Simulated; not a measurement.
Runs of the program on SiOs. It takes space group Pm-3m (No. 221, cubic). The conventional cell has a = 2.938 Å, b = 2.938 Å, c = 2.938 Å, α = 90.00°, β = 90.00°, γ = 90.00°. Around Os (site symmetry m-3m) lie 8 Si at 2.54 Å. Si (site symmetry m-3m) is surrounded by 8 Os at 2.54 Å. The cell comes from a database or a generator and needn't be the stable form of this composition.

| task | level | potentials or basis | U | cell | k mesh | cutoff (eV) | smearing | scf mixing preconditioner | start of the occupations | double counting | hubbard projectors | basis error allowed | other keys | pressure (GPa) |
| --- | --- | --- | --- | --- | --- | --- | --- | --- | --- | --- | --- | --- | --- | --- |
| relaxation of cell and atoms | Slater exchange only | all-electron LAPW, point nuclei | - | relaxed | 9 × 9 × 9 | - | fermi-dirac 0.025 eV | kerker_dos | - | - | - | 0.001 eV/atom | scf.mixing.preconditioner = kerker_dos | 0.0 |
| relaxation of the atoms | PBE+D3(BJ)+U | all-electron LAPW, inner shells corrected to Dirac's equation | Os d U = 2 eV | atoms relaxed from: cell strained at random | 7 × 7 × 7 | 400 | fermi-dirac 0.05 eV | - | auto | amf | ortho-atomic | 0.001 eV/atom | basis.ecutwfc = 400 | -0.4 |
| single point | PBE | all-electron LAPW, scalar-relativistic | - | as given | 9 × 9 × 9 | 253 | fermi-dirac 0.05 eV | - | - | - | - | 0.001 eV/atom | - | 6.4 |
| projected density of states | r2SCAN+U | all-electron LAPW, inner shells corrected to Dirac's equation | Os d U = 4 eV | as given | 9 × 9 × 9 | 253 | tetrahedron | - | auto | amf | ortho-atomic | 0.001 eV/atom | - | (a) |

Alike in all rows: no spin polarisation.

Q: Estimate the missing entries.

A: (a) -0.1.

Caveats: U is the effective U less J, on atomic orbitals that reach past the spheres (some runs); the U is typed as a test and isn't derived for this compound (some runs); the relaxation stopped at its first step, so nothing moved (some runs); the program warned that the printed levels may be off, so bands, gaps and densities of states are rough (some runs); spin-orbit coupling is left out, which moves the levels of the heavy elements (some runs); U without spin polarisation on a metal has little footing (some runs); with tetrahedron occupations forces and stress needn't match the slope of the energy (some runs).

Cost: 4 timed runs behind this (inputs of 2 atoms) took 11 to 74 s of wall time each, on one thread of Arm Neoverse V2 or Intel Xeon Platinum 8375C (Ice Lake). Of these: PBE single point, 11 s; PBE+D3(BJ)+U relaxation, 74 s. Launch command: `dft run input.yaml --threads 1 --pin off --max-ram 2560MiB --backend cpu --events-out ev --progress --plain --runs-dir out`. This isn't a like-for-like benchmark. The hosts were shared with other jobs. The program was a development build.
